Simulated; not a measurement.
# SrHN: a trial structure relaxed

Aim: relax SrHN from this start, structure listed in a database for this formula (Pnma, No. 62), and see where it ends.

Program: an electronic-structure code. Level of theory: DFT PBE, scalar-relativistic, plane waves, PAW. These are calculated values, not measurements.

1 further run of the same task is left out (it didn't finish).

## Step 1: The structure to begin with

It takes space group Pnma (No. 62, orthorhombic). Conventional cell: a = 7.542 Å, b = 3.953 Å, c = 5.600 Å, α = 90.00°, β = 90.00°, γ = 90.00°. Around Sr (site symmetry m) lie 3 H at 2.53 to 2.59 Å and 5 N at 2.56 to 2.83 Å. Around H (site symmetry m) lie 1 N at 1.03 Å. Around N (site symmetry m) lie 1 H at 1.03 Å.

Structure file:

```
Sr H N
1.0
     7.54225    0.00000    0.00000
     0.00000    3.95268    0.00000
     0.00000    0.00000    5.59960
Sr H N
4 4 4
Direct
  0.35283 0.75000 0.19279
  0.85283 0.75000 0.30721
  0.14717 0.25000 0.69279
  0.64717 0.25000 0.80721
  0.01801 0.25000 0.10941
  0.51801 0.25000 0.39059
  0.48199 0.75000 0.60941
  0.98199 0.75000 0.89059
  0.11664 0.25000 0.23703
  0.61664 0.25000 0.26297
  0.38336 0.75000 0.73703
  0.88336 0.75000 0.76297
```

## Step 2: A first look at the start

The input, input.yaml:

```yaml
crystal:
  lattice:
    - [7.54225214, 0.0, 0.0]
    - [0.0, 3.9526792, 0.0]
    - [0.0, 0.0, 5.59960362]
  atoms:
    - { symbol: Sr, position: [0.35282551, 0.75, 0.19279368] }
    - { symbol: Sr, position: [0.85282551, 0.75, 0.30720632] }
    - { symbol: Sr, position: [0.14717449, 0.25, 0.69279368] }
    - { symbol: Sr, position: [0.64717449, 0.25, 0.80720632] }
    - { symbol: H, position: [0.01801347, 0.25, 0.1094129] }
    - { symbol: H, position: [0.51801347, 0.25, 0.3905871] }
    - { symbol: H, position: [0.48198653, 0.75, 0.6094129] }
    - { symbol: H, position: [0.98198653, 0.75, 0.8905871] }
    - { symbol: "N", position: [0.11664212, 0.25, 0.23703292] }
    - { symbol: "N", position: [0.61664212, 0.25, 0.26296708] }
    - { symbol: "N", position: [0.38335788, 0.75, 0.73703292] }
    - { symbol: "N", position: [0.88335788, 0.75, 0.76296708] }
basis:
  ecutwfc: 420
kpoints:
  mp_grid: { grid: [4, 4, 4] }
hamiltonian:
  xc: pbe
scf:
  occupations: { method: gaussian, width: 0.1 }
  lower_state_search: "off"
output:
  forces: true
  stress: true
  eigenvalues: true
```

Started as:

```sh
> dft run input.yaml --threads 1 --pin off --max-ram 2560MiB --backend cpu --events-out ev --progress --plain --runs-dir out
```

Output (excerpt; [...] marks lines left out):

```text
Warning: RAYON_NUM_THREADS=1 ignored (pool sized by the plan → 1); use --threads N
[...]
Pseudopotentials: kind: paw
Pseudopotential: Sr, paw, valence charge 10, recommended cutoff 420 eV (normal), Sr.paw
Pseudopotential: H, paw, valence charge 1, recommended cutoff 420 eV (normal), H.paw
Pseudopotential: N, paw, valence charge 5, recommended cutoff 420 eV (normal), N.paw
Functional definition: PBE
[...]
Crystal: 12 atoms, lattice volume = 166.936 Å³
Basis set: ecut = 420 eV, 3275 PW (Γ), exchange–correlation on 108×54×80 points (8 copies of the dense FFT grid, shifted against one another)
Bands: 44, of which v1, the nominal top of the filled ones, is band 32 counted from 1 (31 counted from 0)
Symmetry: 8 space group operations
[...]
E sigma→0 (E₀):  -15784.385468 eV
Fermi energy:    8.389922 eV
[...]
--- Forces (eV/Å), atoms counted from 1 ---
  atom   1  Sr    -0.02011937     0.00000000    -0.06091489
  atom   2  Sr    -0.02011937     0.00000000     0.06091489
  atom   3  Sr     0.02011937     0.00000000    -0.06091489
  atom   4  Sr     0.02011937     0.00000000     0.06091489
  atom   5  H     -0.15264583     0.00000000    -0.14832786
  atom   6  H     -0.15264583    -0.00000000     0.14832786
  atom   7  H      0.15264583    -0.00000000    -0.14832786
  atom   8  H      0.15264583    -0.00000000     0.14832786
[...]
--- Stress (GPa, compression-positive) ---
        1.397557       0.000000       0.000000
        0.000000       0.944601       0.000000
        0.000000       0.000000       1.396833
  P = ⅓ Tr σ = 1.2463 GPa (12.463 kbar)
--- Band table (eV; the first three rows and the last of 27) ---
[...]
```

It took 13 s on 1 thread of Arm Neoverse V1, shared host; peak memory 0.44 GiB.

From the probe: pressure 1.2 GPa, largest force 0.22 eV/Å, gap on this mesh 2.00 eV. By this gap the next run takes a mesh of 4×8×6 and a smearing of 0.02 eV.

(Continued in part 2 of 3.)
